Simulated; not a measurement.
Runs of the program on LaBi. It takes space group Fm-3m (No. 225, cubic). Conventional cell: a = 6.565 Å, b = 6.565 Å, c = 6.565 Å, α = 90.00°, β = 90.00°, γ = 90.00°. Bi (site symmetry m-3m) is surrounded by 6 La at 3.28 Å. La (site symmetry m-3m) is surrounded by 6 Bi at 3.28 Å.

| task | level | potentials or basis | spin | cell | k mesh | cutoff (eV) | smearing | basis error allowed | mesh quality | gap on the mesh (eV) | pressure (GPa) |
| --- | --- | --- | --- | --- | --- | --- | --- | --- | --- | --- | --- |
| single point | PBE | all-electron LAPW, scalar-relativistic | off | as given | 4 × 4 × 4 | 144 | fermi-dirac 0.03 eV | 0.003 eV/atom | coarse | none | (a) |
| relaxation of cell and atoms | BLYP+D3(BJ) | all-electron LAPW, scalar-relativistic | off | relaxed | 7 × 7 × 7 | - | fermi-dirac 0.05 eV | 0.001 eV/atom | not flagged | - | 0.0 |
| band structure | PBEsol | all-electron LAPW, scalar-relativistic | off | as given | 7 × 7 × 7 | 164 | fermi-dirac 0.05 eV | 0.001 eV/atom | not flagged | - | -0.1 |
| single point | PBE | all-electron LAPW, scalar-relativistic | off | as given | 7 × 7 × 7 | 164 | gaussian 0.028 eV | 0.001 eV/atom | not flagged | none | 2.3 |
| elastic constants | PBE | all-electron LAPW, scalar-relativistic | off | as given | 5 × 5 × 5 | 176 | fermi-dirac 0.05 eV | 0.001 eV/atom | coarse | none | 2.3 |
| band structure | PBEsol | all-electron LAPW, relativistic spinors | SOC, no magnetisation | as given | 5 × 5 × 5 | 165 | fermi-dirac 0.05 eV | 0.001 eV/atom | coarse | - | -0.5 |
| single point | PBE | all-electron LAPW, scalar-relativistic | off | as given | 7 × 7 × 7 | 164 | gaussian 0.016 eV | 0.001 eV/atom | not flagged | none | 2.3 |

Question: Estimate the missing entries.

Answer: (a) 2.4.

Caveats: some runs use coarse meshes; spin-orbit coupling is left out, which moves the levels of the heavy elements (some runs); the k mesh is thin for a metal, which can move the energy by tens of meV per atom (some runs); a metal's response needs a denser mesh (some runs); elastic constants of metals need much finer meshes, so these are rough (some runs).

A k mesh can miss the band edges, and rows without SOC leave out spin-orbit coupling on Bi, La.

A gap of «none» marks a metal or a gap under the smearing width.

Wall times with 2 atoms in the input: PBE single point (3 runs), 1.9 to 4.6 s each; PBEsol band structure, 7.8 s; BLYP+D3(BJ) cell relaxation, 12 s; PBE elastic-constant run, 24 s; PBEsol band structure with spin-orbit coupling, 47 s. They ran on 2 threads of Arm Neoverse V1. Launch command: `dft run input.yaml --threads 2 --pin off --max-ram 6144MiB --backend cpu --events-out ev --progress --plain --runs-dir out`. This isn't a like-for-like benchmark. The hosts were shared, and the program was a development build.
